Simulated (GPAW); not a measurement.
The system is MnSe.

```xyz
2
Lattice="0.0000 2.9100 2.9100 2.9100 0.0000 2.9100 2.9100 2.9100 0.0000" Properties=species:S:1:pos:R:3 pbc="T T T"
Se    4.3650    4.3650    4.3650
Mn    0.0000    0.0000    0.0000
```

```yaml
Program: GPAW 26.7.0
Task: single point
Functional: PBE
Potentials_or_basis: GPAW PAW data sets (gpaw-data 1.2.1)
Cutoff: 600 eV
Basis: pw
k_mesh: 8 × 8 × 8
Occupations: fermi-dirac, width 0.05 eV
Spin: collinear spin, ferromagnetic start
Starting_moments: "[0.0, 4.0] μB"
```

On this cell: pressure 2.7 GPa; largest force zero by symmetry; net moment 4.88 μB per cell; site moments Se +0.05; Mn +4.21 μB; band gap on the k mesh none (metal or under the smearing width).

The same run follows on a disturbed copy (atoms moved at random, drawn with an rms of 0.05 Å):

```xyz
2
Lattice="0.0000 2.9100 2.9100 2.9100 0.0000 2.9100 2.9100 2.9100 0.0000" Properties=species:S:1:pos:R:3 pbc="T T T"
Se    4.4156    4.3468    4.3783
Mn    0.0541   -0.0025   -0.0437
```

Problem. What changes?

Solution. The energy (extrapolated to zero smearing) moves by +5.0 meV/atom; pressure 2.7 GPa; largest force 0.338 eV/Å; net moment 4.88 μB per cell; site moments Se +0.05; Mn +4.20 μB; band gap on the k mesh none (metal or under the smearing width).

Forces in eV/Å, atoms in the order of the input:
```
Se   0.038  0.094 -0.322
Mn  -0.038 -0.094  0.322
```

Stress tensor (GPa, compression positive):
```
 2.79  1.41 -0.40
 1.41  2.78 -0.14
-0.40 -0.14  2.67
```

Caveats: a cell with one magnetic atom can't hold antiferromagnetic order, which such compounds often take; semilocal functionals often make such compounds metallic where correlation or magnetic order opens a gap, which also shifts bond lengths.

Run times: of two timed runs behind this (PBE single point; inputs of 2 atoms), the shorter needed 22 s of wall time and the longer 4 min, on one thread of Intel Xeon 6975P-C (Granite Rapids) or Intel Xeon Platinum 8488C (Sapphire Rapids). The hosts were shared with other jobs, which can slow a run.
